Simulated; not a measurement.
## H4NF: gradients before and after relaxing the atoms

Start: a structure deposited in the COD, atoms as given.

```cif
data_H4NF
_symmetry_space_group_name_H-M 'P6_3mc'
_symmetry_Int_Tables_number 186
_cell_length_a 4.4360
_cell_length_b 4.4360
_cell_length_c 7.1580
_cell_angle_alpha 90.000
_cell_angle_beta 90.000
_cell_angle_gamma 120.000
loop_
_atom_site_label
_atom_site_type_symbol
_atom_site_symmetry_multiplicity
_atom_site_Wyckoff_symbol
_atom_site_fract_x
_atom_site_fract_y
_atom_site_fract_z
H1 H 2 b 0.3333 0.6667 0.2308
H3 H 6 c 0.4583 0.5417 0.4214
N N 2 b 0.3333 0.6667 0.3735
F F 2 b 0.3333 0.6667 0.0000
```

One atom of each set is listed.

All values are calculated (DFT, PBE, plane waves and PAW (field gradients read without the response of the frozen cores, which leaves them typically 4 to 6 % off), scalar-relativistic, 420 eV cutoff, Γ-centred 5×5×3 k-points, Fermi–Dirac smearing 0.02 eV), not measured.

The largest force at the start is 1.2 eV/Å. Relaxing the ions at fixed cell moves them by 0.033 Å at most (atom 5, H) and 0.027 Å rms. End positions:

H1 (0.3333, 0.6667, 0.2273)
H3 (0.4623, 0.5377, 0.4231)
N (0.3333, 0.6667, 0.3743)
F (0.3333, 0.6667, 0.9976)

```tsv
site	moved (Å)	first shell before	first shell after	V_zz before (10²¹ V/m²)	η before
H1	0.025	1 N at 1.02 Å	1 N at 1.05 Å	2.87	0.00
H3	0.033	1 N at 1.02 Å	1 N at 1.05 Å	2.96	0.00
N	0.006	4 H at 1.02 Å	4 H at 1.05 Å	-0.18	0.00
F	0.017	4 N at 2.67–2.72 Å; also 4 H at 1.65–1.70 Å	4 N at 2.70–2.71 Å; also 4 H at 1.64–1.66 Å	0.10	0.00
```

(1) What are V_zz and η after the relaxation?

Results:

(1) 

| site | V_zz after | η after | change of V_zz |
| --- | --- | --- | --- |
| H1 | 2.26 | 0.00 | -0.61 |
| H3 | 2.31 | 0.00 | -0.65 |
| N | -0.064 | 0.00 | +0.11 |
| F | -0.023 | 0.00 | -0.12 |

The largest change of V_zz is on H3, from 2.96 to 2.31. In per cent, |V_zz| changes by -22 to -21 on H (all sites that start above 0.5). V_zz changes sign on F (same axis). The bonds to hydrogen get longer (H–N from 1.02 to 1.05 Å), and the gradient at hydrogen falls steeply with it.

The lattice is static: at room temperature ammonium may turn and average the couplings of its hydrogen.
Before: At this cell the principal stresses reach 5 GPa in size with PBE, which can matter for small gradients.

Cost: of two timed runs behind this (inputs of 12 atoms), the shorter took 1.9 s of wall time and the longer 6.1 s, on one thread of Intel Xeon 6975P-C (Granite Rapids). Launch command: `dft run input.yaml --threads 1 --pin off --max-ram 3072MiB --backend cpu --events-out ev --progress --plain --runs-dir out`. The hosts were shared with other jobs. The program was a development build.
